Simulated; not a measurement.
K2La2Ti3O10 (I4/mmm) from a database structure at its r2SCAN geometry, run at 2 levels of theory. (Simulation; spin polarisation is off.)

The r2SCAN input:
```yaml
crystal:
  lattice:
    - [-1.9407416141, 1.9407416141, 14.8534868029]
    - [1.9407416141, -1.9407416141, 14.8534868029]
    - [1.9407416141, 1.9407416141, -14.8534868029]
  atoms:
    - { symbol: K, position: [0.2921819594, 0.2921819594, 0.0] }
    - { symbol: K, position: [0.7078180406, 0.7078180406, 0.0] }
    - { symbol: La, position: [0.4281778304, 0.4281778304, 0.0] }
    - { symbol: La, position: [0.5718221696, 0.5718221696, 0.0] }
    - { symbol: Ti, position: [0.1408577375, 0.1408577375, 0.0] }
    - { symbol: Ti, position: [0.8591422625, 0.8591422625, 0.0] }
    - { symbol: Ti, position: [0.0, 0.0, 0.0] }
    - { symbol: O, position: [0.8005330555, 0.8005330555, 0.0] }
    - { symbol: O, position: [0.1994669445, 0.1994669445, 0.0] }
    - { symbol: O, position: [0.3725097892, 0.8725097892, 0.5] }
    - { symbol: O, position: [0.8725097892, 0.3725097892, 0.5] }
    - { symbol: O, position: [0.6274902108, 0.1274902108, 0.5] }
    - { symbol: O, position: [0.1274902108, 0.6274902108, 0.5] }
    - { symbol: O, position: [0.9355444282, 0.9355444282, 0.0] }
    - { symbol: O, position: [0.0, 0.5, 0.5] }
    - { symbol: O, position: [0.5, 0.0, 0.5] }
    - { symbol: O, position: [0.0644555718, 0.0644555718, 0.0] }
kpoints:
  mp_grid: { grid: [10, 10, 10] }
  band_path:
    path:
      - [0.0, 0.0, 0.0]
      - [0.0, 0.0, 0.5]
      - [0.25, 0.25, 0.25]
      - [0.0, 0.5, 0.0]
      - [0.5, 0.5, -0.5]
      - [0.2542679431, 0.7457320569, -0.2542679431]
      - [-0.2542679431, 0.2542679431, 0.2542679431]
      - [-0.0085358861, 0.0085358861, 0.5]
      - [0.5, 0.5, -0.0085358861]
      - [0.023438, 0.023438, -0.023438]
    npoints: 1
hamiltonian:
  xc: r2scan
scf:
  occupations: { method: fixed }
  n_extra_bands: 8
output:
  forces: true
  stress: true
  eigenvalues: true
```

Main results, then, where recorded, the levels near the gap in eV from the Fermi energy (columns number the bands from 0), one row a point of the path (Γ, X, P, N, M, S, S₀, R, G, Γ–M (0.05)):
```
Crystal: 17 atoms, lattice volume = 223.781 Å³
Symmetry: 16 space group operations
Space group: I4/mmm (ITA 139)
```
```
Basis set: ecut = 500 eV, 5655 PW (Γ), FFT grids on a1+a3, a2+a3, a3
k-points: 102 of 1000
SCF 1 converged in 10 iterations: F = -28843.745321 eV  dr2 = 1.12e-8
Free energy (F): -28843.745321 eV
Fermi energy:    8.588455 eV
--- Forces (eV/Å), atoms counted from 1 ---
  atom   1  K       0.00000      0.00000    -0.00050
  atom   2  K       0.00000      0.00000      0.00050
  atom   3  La      0.00000      0.00000      0.00061
  atom   4  La      0.00000      0.00000    -0.00061
  atom   5  Ti      0.00000      0.00000    -0.00111
  atom   6  Ti      0.00000      0.00000      0.00111
  atom   7  Ti      0.00000      0.00000      0.00000
  atom   8  O       0.00000      0.00000    -0.00265
  atom   9  O       0.00000      0.00000      0.00265
  atom  10  O       0.00000      0.00000      0.00009
  atom  11  O       0.00000      0.00000      0.00009
  atom  12  O       0.00000      0.00000    -0.00009
  atom  13  O       0.00000      0.00000    -0.00009
  atom  14  O       0.00000      0.00000    -0.00029
  atom  15  O       0.00000      0.00000      0.00000
  atom  16  O       0.00000      0.00000      0.00000
  atom  17  O       0.00000      0.00000      0.00029
--- Stress (GPa, compression-positive) ---
        0.001618       0.000000       0.000000
        0.000000       0.001618       0.000000
        0.000000       0.000000       0.028838
  P = ⅓ Tr σ = 0.0107 GPa (0.107 kbar)
```
```tsv
band_65	band_66	band_67	band_68	band_69	band_70
-0.168	-0.158	-0.158	2.509	2.917	2.920
-0.102	-0.019	0.000	4.595	4.608	4.679
-0.102	-0.009	-0.009	4.601	4.601	4.685
-0.493	-0.352	-0.053	3.664	4.301	4.309
-0.234	-0.159	-0.159	2.509	2.916	2.921
-0.491	-0.353	-0.053	3.664	4.300	4.308
-0.491	-0.353	-0.053	3.664	4.300	4.308
-0.103	-0.021	-0.001	4.595	4.608	4.677
-0.103	-0.021	-0.001	4.595	4.608	4.677
-0.168	-0.158	-0.158	2.509	2.917	2.920
```

The r2SCAN gap is indirect, 2.51 eV (X to Γ), below the direct gap of 2.67 eV at Γ.

HSE06. Against the first input these blocks differ (the band path and keys that only write files left aside):
```yaml
kpoints:
  mp_grid: { grid: [6, 6, 6] }
hamiltonian:
  xc: hse06
```

```
Basis set: ecut = 420 eV, 4421 PW (Γ), FFT grids on a1−a2, a2, a1+a3
k-points: 30 of 216
SCF 1 stopped early in 5 iterations: F = -28775.821891 eV  dr2 = 1.90e-4
Exchange kernel: α = 0.2500, screened, ω = 0.2079 Å⁻¹, Wigner–Seitz truncation, v(0) = 1046.7712 eV·Å³, q-mesh 6×6×6
SCF 2 stopped early in 8 iterations: F = -28783.873099 eV  dr2 = 2.09e-5
hybrid outer 1: dexx = +1.303e-1 eV, tail = 3.87e-4 eV
SCF 3 converged in 10 iterations: F = -28783.869374 eV  dr2 = 1.99e-9
hybrid outer 2: dexx = +1.888e-5 eV, tail = 1.56e-7 eV, Δε = 7.24e-3 eV, ΔF = 3.87e-2 eV/Å
SCF 4 converged in 3 iterations: F = -28783.869374 eV  dr2 = 1.29e-9
hybrid outer 3: dexx = +2.178e-8 eV, tail = 3.03e-9 eV, Δε = 1.13e-4 eV, ΔF = 6.58e-4 eV/Å
Free energy (F): -28783.869374 eV
Fermi energy:    7.908876 eV
--- Forces (eV/Å), atoms counted from 1 ---
  atom   1  K       0.00000      0.00000    -0.04240
  atom   2  K       0.00000      0.00000      0.04240
  atom   3  La      0.00000      0.00000    -0.19515
  atom   4  La      0.00000      0.00000      0.19515
  atom   5  Ti      0.00000      0.00000      0.34026
  atom   6  Ti      0.00000      0.00000    -0.34026
  atom   7  Ti      0.00000      0.00000      0.00000
  atom   8  O       0.00000      0.00000      0.51904
  atom   9  O       0.00000      0.00000    -0.51904
  atom  10  O       0.00000      0.00000      0.07739
  atom  11  O       0.00000      0.00000      0.07739
  atom  12  O       0.00000      0.00000    -0.07739
  atom  13  O       0.00000      0.00000    -0.07739
  atom  14  O       0.00000      0.00000      0.21068
  atom  15  O       0.00000      0.00000      0.00000
  atom  16  O       0.00000      0.00000      0.00000
  atom  17  O       0.00000      0.00000    -0.21068
--- Stress (GPa, compression-positive) ---
       -1.295908       0.000000       0.000000
        0.000000      -1.295908       0.000000
        0.000000       0.000000      -2.074113
  P = ⅓ Tr σ = -1.5553 GPa (-15.553 kbar)
```
```tsv
band_65	band_66	band_67	band_68	band_69	band_70
-0.238	-0.182	-0.182	3.577	4.145	4.155
-0.129	-0.020	0.000	5.978	6.006	6.091
-0.129	-0.010	-0.010	5.989	5.989	6.125
-0.588	-0.360	-0.068	4.838	5.705	5.727
-0.304	-0.183	-0.183	3.577	4.144	4.155
-0.586	-0.361	-0.068	4.838	5.704	5.726
-0.586	-0.361	-0.068	4.838	5.704	5.726
-0.131	-0.022	-0.001	5.977	6.005	6.090
-0.131	-0.022	-0.001	5.977	6.005	6.090
-0.238	-0.182	-0.182	3.577	4.145	4.155
```

The HSE06 gap is indirect, 3.58 eV (X to Γ), below the direct gap of 3.76 eV at Γ. The mean pressure at these positions is -1.6 GPa, compression counted positive. The stress of a hybrid is loosely converged here.

Small level splittings and stresses of the hybrids carry the error of their coarser meshes.

Totals of different functionals can't be compared.

Spin-orbit coupling is left out.

Cost: 5 timed runs behind this (inputs of 17 atoms) took 30 s to 14 min of wall time each (median 45 s), on one NVIDIA H100 GPU, with 2 threads of AMD EPYC 7R13 (Zen 3). Of these: r2SCAN single point, 30 s; r2SCAN relaxation, 73 s; HSE06 single point, 14 min. This isn't a like-for-like benchmark. The hosts were shared, and the program was a development build.
